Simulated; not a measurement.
# Bands of NaAg2

```xyz
6
Lattice="0.0000 3.9615 3.9615 3.9615 0.0000 3.9615 3.9615 3.9615 0.0000" Properties=species:S:1:pos:R:3 pbc="T T T"
Na    3.9615    3.9615    3.9615
Na    5.9422    5.9422    5.9422
Ag    0.9904    0.9904    0.9904
Ag    0.9904    2.9711    2.9711
Ag    2.9711    2.9711    0.9904
Ag    2.9711    0.9904    2.9711
```

Atom numbers follow the list: Na1, Na2, Ag3, Ag4, Ag5, Ag6.

The cell is COD entry 1509675, as deposited and not checked against the literature; nothing was relaxed.

Method: DFT, PBE, all-electron LAPW, scalar-relativistic.

Settings: a Γ-centred 7×7×7 k mesh, Fermi–Dirac smearing of 0.03 eV, basis error target 1 meV/atom, no spin polarisation.

Points in fractions of the reciprocal vectors of this cell: Γ (0, 0, 0), X (0.5, 0, 0.5), U (0.625, 0.25, 0.625), K (0.375, 0.375, 0.75), L (0.5, 0.5, 0.5), W (0.5, 0.25, 0.75). The path joins them by straight lines in the order Γ–X–U–K–Γ–L–W–X; legs that retrace an earlier one aren't tabulated. Energies are in eV from the Fermi level.

**Question.** Is there a gap?

**Answer.** none: bands cross the Fermi level, a metal.

**Question.** List the levels between -8 and 6 eV at the symmetry points.

**Answer.** 
Γ: -7.05, -5.81 (×3), -5.66, -5.41 (×2), -5.09 (×3), -3.83 (×3), -3.72 (×2), -3.63 (×3), -2.73 (×3), 0.59, 1.24 (×3), 3.36 (×2), 3.73 (×3), 5.19
X: -5.76 (×2), -5.15 (×2), -5.09 (×2), -4.74 (×2), -4.51 (×2), -4.41 (×2), -4.29 (×2), -3.95 (×2), -3.73 (×2), -3.71 (×2), -3.38 (×2), 0.21 (×2), 0.55 (×2)
U: -5.89, -5.40, -5.36, -5.30, -5.04, -4.97, -4.80, -4.75, -4.73, -4.67, -4.42, -4.41, -4.30, -4.19, -4.05, -3.94, -3.84, -3.72, -3.66, -3.41, -3.18, -2.97, -1.55, 0.47, 0.77, 3.15, 5.13, 5.52, 5.92
K: -5.89, -5.40, -5.36, -5.30, -5.04, -4.97, -4.80, -4.75, -4.73, -4.67, -4.42, -4.41, -4.30, -4.19, -4.05, -3.94, -3.84, -3.72, -3.66, -3.41, -3.18, -2.97, -1.55, 0.47, 0.77, 3.15, 5.13, 5.52, 5.92
L: -6.40, -5.51 (×2), -5.47, -5.19, -4.83 (×2), -4.64, -4.55 (×2), -4.44 (×2), -4.15 (×2), -3.97, -3.85, -3.68 (×2), -3.67 (×2), -3.61, -2.73, 0.70, 1.71 (×2), 2.06 (×2), 4.77
W: -5.61 (×2), -5.36 (×2), -4.98 (×2), -4.88 (×2), -4.56 (×2), -4.41 (×2), -4.23 (×2), -4.07 (×2), -3.80 (×2), -3.63 (×2), -2.88 (×2), -1.20 (×2), 3.03 (×2), 4.02 (×2)

Run time: the run behind this (6 atoms in its input) needed 34 s of wall time on 2 threads of Intel Xeon Platinum 8488C (Sapphire Rapids), with a peak memory of 0.62 GiB. Command: `dft run input.yaml --threads 2 --pin off --max-ram 6144MiB --backend cpu --events-out ev --progress --plain --runs-dir out`. The host was shared with other jobs. The program was a development build.
